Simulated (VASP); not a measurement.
# Optical spectrum of independent particles: oxides

PBE, independent-particle dielectric function, VASP 6.6.1. Cutoff, mesh and other numerical settings are chosen for each system.

| System | Space group | ε at zero frequency, electronic | Refractive index at 1064 nm | Direct gap on the mesh (eV) |
|---|---|---|---|---|
| SnO | P4/nmm | 8.10 | 2.98 | 2.03 |
| SnO₂ | P4_2/mnm | 4.34 | 2.12 | 1.27 |
| SnO₂ | I4_1/amd | 4.08 | 2.05 | 2.02 |
| SnO₂ | R-3m | ? | ? | ? |
| BaTiO₃ | R3m | 6.16 | 2.53 | 2.79 |
| BaTiO₃ | Pm-3m | 6.80 | 2.69 | 1.89 |
| BaTiO₃ | P4mm | 6.64 | 2.65 | 2.07 |

What does the same calculation give for SnO₂?

## Answer

ε at zero frequency, electronic: 4.22; Refractive index at 1064 nm: 2.09; Direct gap on the mesh (eV): 2.03.

Limits: Spin-orbit coupling is left out, which matters most with heavy elements; the pull between electron and hole is left out; ε is a mean over the tensor's diagonal, which can differ by direction outside cubic crystals; the onset follows the functional's gap, which semilocal functionals make too small; the meshes are coarse for spectra: peaks stand apart that denser ones merge, and ε at zero frequency can come out too high, most of all with small gaps.

## Input for SnO (P4/nmm)

INCAR:
```
ALGO = Normal ; CSHIFT = 0.1
EDIFF = 1E-7 ; ENCUT = 460
GGA = PE ; ISMEAR = 0
KPAR = 4 ; LASPH = T
LCHARG = F ; LOPTICS = T
LWAVE = T ; NBANDS = 44
NEDOS = 2000 ; PREC = Accurate
SIGMA = 0.02
```

KPOINTS:
```
k-points
0
Gamma
  6 6 6
```

POSCAR:
```
SnO
1.0
    3.8136952200      0.0000000000      0.0000000000
    0.0000000000      3.8136952200      0.0000000000
    0.0000000000      0.0000000000      4.8869133000
Sn O
2 2
Direct
    0.5000000000      0.0000000000      0.7646261400
    0.0000000000      0.5000000000      0.2353738600
    0.0000000000      0.0000000000      0.0000000000
    0.5000000000      0.5000000000      0.0000000000
```

Commands:
```
cat potpaw_PBE.64/Sn_d/POTCAR potpaw_PBE.64/O/POTCAR > POTCAR
mpirun -np 4 vasp_std > vasp.out
```

Cost: 7 timed runs behind this (inputs of 3 to 6 atoms) took 20 s to 2.6 min of wall time each (median 29 s), on 4 MPI ranks of various AMD EPYC and Intel Xeon processors. The hosts were shared, so the times are rough.
